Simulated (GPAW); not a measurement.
# Sb (P-1) in GPAW: further runs

The runs below take Sb through electron localisation function, relaxation of cell and atoms, with RPBE, PBE+D4.

Program: GPAW 26.7.0. These are calculated values, not measurements. Logs are shortened: lines on timing, memory, paths and dates and some standing lists are left out, and cuts for length are marked. The log counts tension as positive stress, the text compression.

## Step 1: The cell of the first run

The typed cell holds 1 atom: a = 3.520 Å, b = 3.489 Å, c = 3.551 Å, α = 126.62°, β = 127.33°, γ = 78.30°.

This isn't the form of Sb at room conditions, which is rhombohedral.

## Step 2: Electron localisation function, RPBE (cell sheared at random, sigma 0.01, atoms nudged by 0.01 Å)

File run.py:

```python
from ase import Atoms
from ase.dft.bandgap import bandgap
from ase.io import write
from ase.units import Bohr, GPa
from gpaw import GPAW, PW
from gpaw.elf import elf_from_dft_calculation

atoms = Atoms(['Sb'],
              cell=[[-1.59487188, 1.55125447, 2.72766671],
                    [1.54721713, -1.56492539, 2.70791077],
                    [1.61541683, 1.58547034, -2.73561407]],
              scaled_positions=[[0.0, 0.0, 0.0]],
              pbc=True)

calc = GPAW(mode=PW(600),
            xc='RPBE',
            kpts={'size': (10, 10, 12), 'gamma': True},
            occupations={'name': 'fermi-dirac', 'width': 0.05},
            nbands=15,
            convergence={'density': 1e-05, 'energy': 1e-05},
            maxiter=150,
            txt='gpaw.txt')
atoms.calc = calc
energy = atoms.get_potential_energy()
forces = atoms.get_forces()
stress = atoms.get_stress()
calc.write('gs.gpw')
write('result.traj', atoms)
print(f'Energy: {energy:.6f} eV')
print('Forces (eV/A):')
print(forces.round(4))
print('Stress (GPa):', (stress / GPa).round(3))
print('Fermi level:', round(calc.get_fermi_level(), 4), 'eV')
print(f'Gap: {bandgap(calc)[0]:.4f} eV, direct: {bandgap(calc, direct=True)[0]:.4f} eV')

# fields on the real-space grid
write('density.cube', atoms, data=calc.get_pseudo_density() * Bohr**3)
write('potential.cube', atoms, data=calc.get_electrostatic_potential())
write('elf.cube', atoms, data=elf_from_dft_calculation(calc).data)
```

Potentials or basis: the program's PAW data sets (release 1.2.1) made for this functional, pw.

Run with:

```console
$ OMP_NUM_THREADS=1 python run.py
```

gpaw.txt:

```text
__  _  _
 | _ |_)|_||  |
 |__||  | ||/\| - 26.7.0

Input parameters:
  mode=PW(ecut=600.0),
  convergence={'density': 1e-05, 'energy': 1e-05},
  kpts=MonkhorstPack(size=(10, 10, 12), gamma=True),
  maxiter=150,
  nbands=15,
  occupations=Occupations(name='fermi-dirac', width=0.05),
  xc=XC(name='RPBE')

Diagonalizing LCAO Hamiltonian
Converting LCAO to pw mode

       Sb

Atoms  # Å, Bohr magnetons
|   | symbol |        x |        y |        z |    initial magnetic moments |
|---|--------|----------|----------|----------|-----------------------------|
| 0 |     Sb | 0.000000 | 0.000000 | 0.000000 | ( 0.0000,  0.0000,  0.0000) |

Unit cell  # Å
| periodic |         x |         y |         z |  lengths |     angles |
|----------|-----------|-----------|-----------|----------|------------|
|      yes | -1.594872 |  1.551254 |  2.727667 | 3.519968 | 126.615443 |
|      yes |  1.547217 | -1.564925 |  2.707911 | 3.489363 | 127.329302 |
|      yes |  1.615417 |  1.585470 | -2.735614 | 3.550616 |  78.298362 |

Number of symmetries: 2
Symmetry operations  # r_c * U_cc + t_c -> r_c
|   | kind |            matrix            |
|---|------|------------------------------|
| 0 |  E   |  1, 0, 0,  0, 1, 0,  0, 0, 1 |
| 1 |  i   | -1, 0, 0,  0,-1, 0,  0, 0,-1 |

BZ-sampling:
  Number of BZ points: 1200
  Number of IBZ points: 604

  Monkhorst-Pack size: [10, 10, 12]
  Monkhorst-Pack shift: [0.05, 0.05, 0.041666666666666664]

K-points  # in reciprocal-cell coordinates
|     |                                coordinates |     weight |
|-----|--------------------------------------------|------------|
|   0 | (  0.00000000,   0.00000000,  -0.00000000) | 0.00083333 |
|   1 | (  0.00000000,   0.00000000,   0.08333333) | 0.00166667 |
|   2 | (  0.00000000,   0.00000000,   0.16666667) | 0.00166667 |
|   3 | (  0.00000000,   0.00000000,   0.25000000) | 0.00166667 |
|   4 | (  0.00000000,   0.00000000,   0.33333333) | 0.00166667 |
|   5 | (  0.00000000,   0.00000000,   0.41666667) | 0.00166667 |
|   6 | (  0.00000000,   0.00000000,   0.50000000) | 0.00083333 |
|   7 | (  0.00000000,   0.10000000,  -0.41666667) | 0.00166667 |
|   8 | (  0.00000000,   0.10000000,  -0.33333333) | 0.00166667 |
|   9 | (  0.00000000,   0.10000000,  -0.25000000) | 0.00166667 |
| ... |                                            |            |
| 603 | (  0.50000000,   0.50000000,   0.50000000) | 0.00083333 |

Plane wave coefficients: 918
Cutoff: 600.0 eV

Spin-components: 1 (collinear spins)
Bands:           15
Projectors:      6
Spin-degeneracy: 2
Datatype:        complex128

Parallelization:
  kpt:    1
  domain: 1
  band:   1

Density:
  Valence electrons: 15.0
  Components: 1
  Grid points: [20 20 21]
  Charge: 0.0  # |e|

Potential:
  Grid points: [20 20 21]

species:
  Sb:
    name:    Antimony
    Z:       51.0
    valence: 15
    core:    36
    charge:  0.0  # [|e|]
    compensation charges:
      type: gauss
      rc: 0.36  # [Å]
      lmax: 2
    cutoffs:
      filter: 2.23  # [Å]
      core: 2.23  # [Å]
    projectors
    | kind |    occ | energy [eV] | rcut [Å] |
    |------|--------|-------------|----------|
    |   5s |  2.000 |     -12.749 |    1.154 |
    |   5p |  3.000 |      -4.786 |    1.233 |
    |   4d | 10.000 |     -33.516 |    1.196 |
    |    s |        |      14.463 |    1.154 |
    |    p |        |      22.425 |    1.233 |
    |    d |        |      -6.304 |    1.196 |

    Using partial waves for Sb as LCAO basis

Reference energy: -176290.617770  # eV

eigensolver:
  PPCG
  Converge bands: occupied
  niter=2

density mixing:
  MSR1-Mixer
  Pratt-step length: 0.05
  Maximum mixing coefficient: 0.75
  Old densities: 10
  SVD Regularization: 0.005
  Good broyden scale: 1.0
  Trust region scale: 1.0
  Backstep threshold: 4.0
  History deletion threshold: 6.0
  Fourier metric: weight=20.0, sigma=0.015

occupation numbers:
  Fermi-Dirac:
    width: 0.0500  # eV

poisson solver:
  ecut: 4800.0  # eV

xc functional:
  name: RPBE with 2 nearest neighbor stencil

convergence criteria:
- Maximum integral of absolute [dens]ity change: 1e-05 electrons / valence electron
- Maximum [total energy] change in last 3 cyles: 1e-05 eV / valence electron
- Maximum integral of absolute [eigenst]ate change: 4e-08 eV^2 / valence electron
maximum number of iterations: 150

SCF iterations
|iter     | |      energy | eigst |  dens |
|---------|-|-------------|-------|-------|
|iter:   1| |   -3.712521 | +0.22 |       |
|iter:   2| |   -3.714528 | -2.22 | -1.81 |
|iter:   3| |   -3.710464 | -2.65 | -1.83 |
|iter:   4| |   -3.711047 | -3.95 | -2.42 |
|iter:   5| |   -3.711149 | -5.02 | -2.97 |
|iter:   6| |   -3.711156c| -6.09 | -3.66 |
|iter:   7| |   -3.711156c| -7.60c| -4.52 |
|iter:   8| |   -3.711156c| -7.54c| -4.97 |
|iter:   9| |   -3.711156c| -8.42c| -5.69c|

Converged in 9 steps
Energy contributions relative to reference atoms: (reference = -176290.617770)

Energy contributions:
  Kinetic:           1.131249
  Coulomb:          -1.392107
  Zero:              0.167864
  External:          0.000000
  Xc:               -3.615442
  Entropy:          -0.005439
  Spinorbit:         0.000000
  ----------------------------
  Free energy:      -3.713876
  Extrapolated:     -3.711156

dipole moment: (-5.656235, -5.670801, -9.741036)  # |e|*Ang

Fermi level: 8.206
Eigenvalues  # (at kpt = [0.000, 0.000, -0.000])
| band index |      eig [eV] | occ [0-2] |
|------------|---------------|-----------|
|          0 |       -21.223 |     2.000 |
|          1 |       -21.190 |     2.000 |
|          2 |       -21.152 |     2.000 |
|          3 |       -21.150 |     2.000 |
|          4 |       -21.092 |     2.000 |
|          5 |        -4.687 |     2.000 |
|          6 |        12.856 |     0.000 |
|          7 |        13.587 |     0.000 |
|          8 |        13.811 |     0.000 |
|          9 |        18.052 |     0.000 |
|         10 |        18.929 |     0.000 |
|         11 |        19.268 |     0.000 |
|         12 |        19.429 |     0.000 |
|         13 |        19.669 |     0.000 |
|         14 |        19.804 |     0.000 |

No gap
No difference between direct/indirect transitions

Forces  # eV/Ang
|       x |       y |       z |
|---------|---------|---------|
| 0.00000 | 0.00000 | 0.00000 |  # Sb   0

Stress tensor  # eV/Ang^3
|         x |         y |         z |
|-----------|-----------|-----------|
| -0.015588 | -0.005985 | -0.000208 |
| -0.005985 | -0.022014 |  0.000979 |
| -0.000208 |  0.000979 | -0.015581 |

# Writing to gs.gpw (mode='')
```

stdout:

```text
Energy: -3.711156 eV
Forces (eV/A):
[[0. 0. 0.]]
Stress (GPa): [-2.497 -3.527 -2.496  0.157 -0.033 -0.959]
Fermi level: 8.2064 eV
Gap: 0.0000 eV, direct: 0.0000 eV
```

Wall time 2.3 min (1 thread of Arm Neoverse V1, shared host); peak memory 0.35 GiB.

What came out:

```yaml
Free_energy: -3.7139 eV
Pressure: 2.8 GPa
Band_gap_on_the_k_mesh: none (metal or under the smearing width)
```

Stress tensor (GPa, compression positive):
```
 2.50  0.96  0.03
 0.96  3.53 -0.16
 0.03 -0.16  2.50
```

Levels at points of the mesh, in eV from the Fermi level:
```
           k point  band 5  band 6  band 7  band 8  band 9  band 10  band 11
(0.00, 0.00, 0.00)  -29.30  -12.89    4.65    5.38    5.61     9.85    10.72
(0.00, 0.00, 0.50)  -29.23   -6.60   -4.44   -0.95    0.75     3.56     4.49
(0.00, 0.50, 0.00)  -29.29   -9.00   -5.76    1.57    5.44     5.96    10.60
(0.00, 0.50, 0.50)  -29.28   -9.02   -5.79    1.85    5.41     6.27    10.50
(0.50, 0.00, 0.00)  -29.28   -8.96   -5.77    1.74    5.34     6.15    10.47
(0.50, 0.00, 0.50)  -29.29   -9.19   -5.81    1.97    5.62     6.38    10.66
(0.50, 0.50, 0.00)  -29.23   -6.47   -4.30   -1.10    0.55     3.40     4.35
(0.50, 0.50, 0.50)  -29.29   -9.22   -5.66    2.06    2.31     5.98     6.29
```

The run has no spin-orbit coupling, so splittings on Sb are missing.

## Step 3: Relaxation of cell and atoms, PBE+D4 (cell sheared at random, sigma 0.01, atoms nudged by 0.01 Å)

File run.py:

```python
from ase.calculators.mixing import SumCalculator
from ase.filters import FrechetCellFilter
from ase.io import read, write
from ase.optimize import BFGS
from dftd4.ase import DFTD4
from gpaw import GPAW, PW

atoms = read('Sb.xyz')

calc = GPAW(mode=PW(600),
            xc='PBE',
            kpts={'size': (8, 8, 10), 'gamma': True},
            occupations={'name': 'methfessel-paxton', 'width': 0.1, 'order': 1},
            nbands=15,
            convergence={'density': 1e-05, 'energy': 1e-05},
            maxiter=60,
            symmetry={'tolerance': 0.001},
            txt='gpaw.txt')
atoms.calc = SumCalculator([calc, DFTD4(method='pbe')])
opt = BFGS(FrechetCellFilter(atoms), trajectory='relax.traj', logfile='-')
done = opt.run(fmax=0.01, steps=40)
calc.write('gs.gpw')
write('result.traj', atoms)
print('Converged:', done)
print('Cell:', atoms.cell.cellpar().round(4))
print('Volume:', round(atoms.get_volume(), 4))
print(atoms.get_scaled_positions().round(5))
```

File Sb.xyz:

```xyz
1
Lattice="-1.5948718800 1.5512544700 2.7276667100 1.5472171300 -1.5649253900 2.7079107700 1.6154168300 1.5854703400 -2.7356140700" Properties=species:S:1:pos:R:3 pbc="T T T"
Sb     0.0000000000      0.0000000000      0.0000000000
```

Potentials or basis: GPAW PAW data sets (gpaw-data 1.2.1), pw.

Run with:

```console
$ OMP_NUM_THREADS=1 python run.py
```

It took 14 min on 1 thread of Arm Neoverse V1, shared host; peak memory 0.4 GiB.

Results (log left out):

```yaml
Free_energy: -4.7148 eV
Relaxed_volume: 26.40 Å³/atom
Relaxed_cell: a = 3.438 Å, b = 3.437 Å, c = 3.347 Å, α = 125.20°, β = 125.21°, γ = 70.04°
Space_group_after_relaxing_to_0.05_Å: C2/m (No. 12)
Energy_gained_by_relaxing: 48.4 meV/atom
Ionic_steps: 17
Pressure_after_relaxing: 0.0 GPa
Band_gap_on_the_k_mesh: none (metal or under the smearing width)
Dispersion_energy_per_atom: -0.574 eV
```

The path:
```tsv
step	energy change (eV)	largest force (eV/Å)	pressure (GPa)	volume (Å³)
1	0.0000	0.0000	-1.71	26.96
2	-0.0064	0.0000	-1.00	26.63
3	0.0465	0.0000	10.00	23.52
4	-0.0219	0.0000	1.31	25.75
5	-0.0248	0.0000	1.39	25.74
6	-0.0465	0.0000	0.38	26.17
7	-0.0467	0.0000	0.20	26.24
8	-0.0470	0.0000	-0.05	26.34
9	-0.0473	0.0000	-0.12	26.38
10	-0.0475	0.0000	-0.14	26.40
11	-0.0477	0.0000	-0.06	26.39
12	-0.0479	0.0000	0.12	26.33
13	-0.0482	0.0000	0.25	26.31
14	-0.0483	0.0000	0.15	26.34
15	-0.0484	0.0000	-0.04	26.42
16	-0.0483	0.0000	-0.03	26.41
17	-0.0484	0.0000	0.01	26.40
```

Final structure:
```yaml
crystal:
  lattice:
    - [-1.20146, 1.58872, 2.80191]
    - [1.59054, -1.19874, 2.80156]
    - [1.50887, 1.51092, -2.57693]
  atoms:
    - { symbol: Sb, position: [0.00000, 0.00000, 0.00000] }
```

Levels at points of the mesh, in eV from the Fermi level:
```tsv
k point	band 6	band 7	band 8	band 9	band 10	band 11
(0.00, 0.00, 0.00)	-13.10	4.40	4.91	6.11	9.13	10.25
(0.00, 0.00, 0.50)	-7.27	-5.25	0.15	2.28	4.93	5.98
(0.00, 0.50, 0.00)	-9.60	-6.06	2.93	6.17	7.48	10.89
(0.00, 0.50, 0.50)	-8.36	-5.60	0.24	3.75	4.55	7.70
(0.50, 0.00, 0.00)	-9.60	-6.06	2.93	6.17	7.49	10.89
(0.50, 0.00, 0.50)	-8.36	-5.60	0.24	3.75	4.55	7.70
(0.50, 0.50, 0.00)	-6.08	-3.28	-2.98	0.70	2.27	4.73
(0.50, 0.50, 0.50)	-9.54	-5.93	2.50	3.52	6.94	7.23
```

Caveat: the real-space grid changes only in steps as the cell moves; this smearing can pin the Fermi level at a band edge; pairwise dispersion overbinds metals, which lowers pressure and volume. Spin-orbit coupling is left out, which matters for the levels of Sb.
